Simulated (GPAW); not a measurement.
Runs of GPAW 26.7.0 on BiClO. Symmetry: P4/nmm, No. 129, tetragonal system. Conventional cell: a = 3.886 Å, b = 3.886 Å, c = 7.349 Å, α = 90.00°, β = 90.00°, γ = 90.00°. Bi (site symmetry 4mm) has 4 O at 2.31 Å as nearest neighbours. Around Cl (site symmetry 4mm) lie 5 Bi at 3.06 to 3.50 Å and 4 O at 3.24 Å and 4 Cl at 3.50 Å. O (site symmetry -4m2) is surrounded by 4 Bi at 2.31 Å. 

| task | level | k mesh | smearing | band path | band points | gap on the mesh (eV) | pressure (GPa) | largest force (eV/Å) |
| --- | --- | --- | --- | --- | --- | --- | --- | --- |
| single point | PBE | 7 × 7 × 4 | gaussian 0.012 eV | - | - | 2.59 | 3.9 | 0.31 |
| band structure | r2SCAN | 5 × 5 × 3 | fermi-dirac 0.05 eV | GXMGZRAZ,XR,MA | 100 | (a) | 1.4 | 0.04 |
| single point | PBE | 7 × 7 × 4 | gaussian 0.011 eV | - | - | 2.59 | 3.9 | 0.31 |
| band structure | PBE | 7 × 7 × 4 | fermi-dirac 0.05 eV | GXMGZRAZ,XR,MA | 80 | 2.59 | 3.9 | 0.31 |

Alike in all rows: potentials or basis GPAW PAW data sets (gpaw-data 1.2.1), pw; no spin polarisation; cell as given; cutoff (eV) 800.

Fill in the values left out.

(a) 3.14.

Caveats: spin-orbit coupling is left out, which as a rule narrows the gap of such compounds by several tenths of an eV; an odd mesh through Γ misses points on the zone boundary, where band edges often lie (some runs); the PAW data sets were made with another functional, which shifts forces and pressure a little (some runs); the mesh misses the band edges, which the band path finds closer together (some runs).

A k mesh can miss the band edges, and the runs leave out spin-orbit coupling on Bi.

Wall time of the runs with 6 atoms in the input: PBE single point (2 runs), 2.9 to 3 min each on one thread of Arm Neoverse V1; PBE band structure, 8.1 min on one thread of Arm Neoverse V1; r2SCAN band structure, 17 min on one thread of Arm Neoverse V2. The times give a sense of scale, and aren't a controlled comparison. The hosts were shared with other jobs, which can slow a run.
